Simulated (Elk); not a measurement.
## Band structure of YbBi2ClO4

```yaml
crystal:
  lattice:
    - [3.82710, 0.00000, 0.00000]
    - [0.00000, 3.82710, 0.00000]
    - [0.00000, 0.00000, 8.85600]
  atoms:
    - { symbol: Yb, position: [0.00000, 0.00000, 0.00000] }
    - { symbol: Bi, position: [0.50000, 0.50000, 0.71940] }
    - { symbol: Bi, position: [0.50000, 0.50000, 0.28060] }
    - { symbol: Cl, position: [0.00000, 0.00000, 0.50000] }
    - { symbol: O, position: [0.50000, 0.00000, 0.84700] }
    - { symbol: O, position: [0.00000, 0.50000, 0.84700] }
    - { symbol: O, position: [0.50000, 0.00000, 0.15300] }
    - { symbol: O, position: [0.00000, 0.50000, 0.15300] }
```

Atom numbers follow the list: Yb1, Bi2, Bi3, Cl4, O5, O6, O7, O8.

The geometry is COD entry 1526506, unchecked; take it as a test cell.

Semilocal functionals without a Hubbard term describe localised f shells poorly; where the shell is localised, the real material differs.

Spin–orbit coupling is left out, though it moves levels of the heavy atoms by tenths of an eV or more.

The calculation used DFT, PBE, all-electron APW+lo, Dirac cores, scalar-relativistic bands in Elk 11.2.3 with local patches.

Settings: a Γ-centred 7×7×3 k mesh, Fermi–Dirac smearing of 0.0544 eV, R·Kmax = 7.5 on the mean sphere radius, lmax = 10, no spin polarisation; Elk's stock basis has no local orbital for empty d or f shells, so empty levels can lie too high; no run of a second program bears this one out, and levels, gaps and moments can depend on Elk's basis and start.

Points in fractions of the reciprocal vectors of this cell: Γ (0, 0, 0), X (0, 0.5, 0), M (0.5, 0.5, 0), Z (0, 0, 0.5), R (0, 0.5, 0.5), A (0.5, 0.5, 0.5). The path joins them by straight lines in the order Γ–X–M–Γ–Z–R–A–Z–X; legs that retrace an earlier one aren't tabulated. Energies are in eV from the Fermi level.

(1) Metal or insulator at this level of theory?

(2) Tabulate bands 39 to 46, counted from the lowest band of the run, along the path.

Answers

(1) No gap opens: metallic or semimetallic.

(2) 
```tsv
k (1/Å)	point	band 39	band 40	band 41	band 42	band 43	band 44	band 45	band 46
0.00	Γ	-0.35	-0.07	-0.04	-0.04	0.02	1.04	3.73	5.32
0.16		-0.35	-0.09	-0.09	-0.05	0.01	1.45	3.73	5.29
0.33		-0.35	-0.17	-0.13	-0.09	-0.03	2.34	3.91	4.35
0.49		-0.35	-0.20	-0.18	-0.12	-0.11	3.32	3.57	4.35
0.66		-0.36	-0.21	-0.19	-0.15	-0.14	2.99	4.20	4.90
0.82	X	-0.35	-0.26	-0.19	-0.15	-0.12	2.79	4.56	4.92
0.99		-0.34	-0.27	-0.17	-0.17	-0.16	3.00	4.26	5.13
1.15		-0.33	-0.29	-0.23	-0.20	-0.09	3.49	4.02	4.73
1.31		-0.32	-0.31	-0.26	-0.24	0.08	3.97	4.06	4.23
1.48		-0.33	-0.31	-0.27	-0.26	0.29	3.81	3.82	3.93
1.64	M	-0.34	-0.31	-0.27	-0.27	0.39	3.65	3.65	3.88
1.84		-0.33	-0.31	-0.27	-0.25	0.26	3.84	3.89	3.90
2.03		-0.33	-0.27	-0.27	-0.20	0.07	3.37	4.26	4.39
2.22		-0.35	-0.24	-0.18	-0.14	-0.05	2.98	4.12	4.68
2.42		-0.35	-0.20	-0.10	-0.08	-0.06	2.54	4.15	4.18
2.61		-0.35	-0.11	-0.09	-0.05	0.01	1.57	3.76	5.20
2.80	Γ	-0.35	-0.07	-0.04	-0.04	0.02	1.04	3.73	5.32
2.92		-0.35	-0.07	-0.04	-0.04	-0.02	1.16	3.59	5.32
3.04		-0.35	-0.07	-0.07	-0.04	-0.04	1.40	3.31	5.34
3.16	Z	-0.35	-0.09	-0.07	-0.04	-0.04	1.54	3.16	5.36
3.32		-0.35	-0.09	-0.08	-0.08	-0.05	1.91	3.14	5.35
3.49		-0.34	-0.15	-0.12	-0.09	-0.08	2.76	3.22	4.73
3.65		-0.34	-0.19	-0.18	-0.12	-0.12	3.60	3.65	4.14
3.81		-0.36	-0.25	-0.19	-0.17	-0.14	3.65	4.16	4.47
3.98	R	-0.36	-0.28	-0.25	-0.16	-0.15	3.52	4.52	4.75
4.18		-0.32	-0.27	-0.21	-0.18	-0.17	3.75	4.33	4.42
4.39		-0.33	-0.30	-0.23	-0.22	-0.02	3.90	4.05	4.23
4.59		-0.34	-0.33	-0.26	-0.26	0.25	3.55	3.57	4.44
4.80	A	-0.35	-0.34	-0.27	-0.27	0.39	3.42	3.42	4.89
4.99		-0.35	-0.33	-0.27	-0.26	0.27	3.53	3.54	4.29
5.19		-0.34	-0.30	-0.26	-0.21	0.09	3.73	3.84	3.88
5.38		-0.35	-0.24	-0.22	-0.14	-0.03	3.52	3.99	4.24
5.57		-0.34	-0.20	-0.11	-0.08	-0.08	3.03	3.45	4.44
5.77		-0.35	-0.10	-0.09	-0.08	-0.05	2.04	3.16	5.15
5.96	Z	-0.35	-0.09	-0.07	-0.04	-0.04	1.54	3.16	5.36
6.14		-0.35	-0.09	-0.08	-0.07	-0.05	1.86	3.20	5.35
6.32		-0.34	-0.16	-0.12	-0.09	-0.07	2.57	3.48	4.62
6.50		-0.35	-0.20	-0.16	-0.12	-0.12	3.38	3.62	4.28
6.68		-0.36	-0.21	-0.20	-0.15	-0.14	3.03	4.22	4.86
6.85	X	-0.35	-0.26	-0.19	-0.15	-0.12	2.79	4.56	4.92
```

The Elk run behind this (8 atoms in its input) took 12 min on 2 threads (processor not recorded).
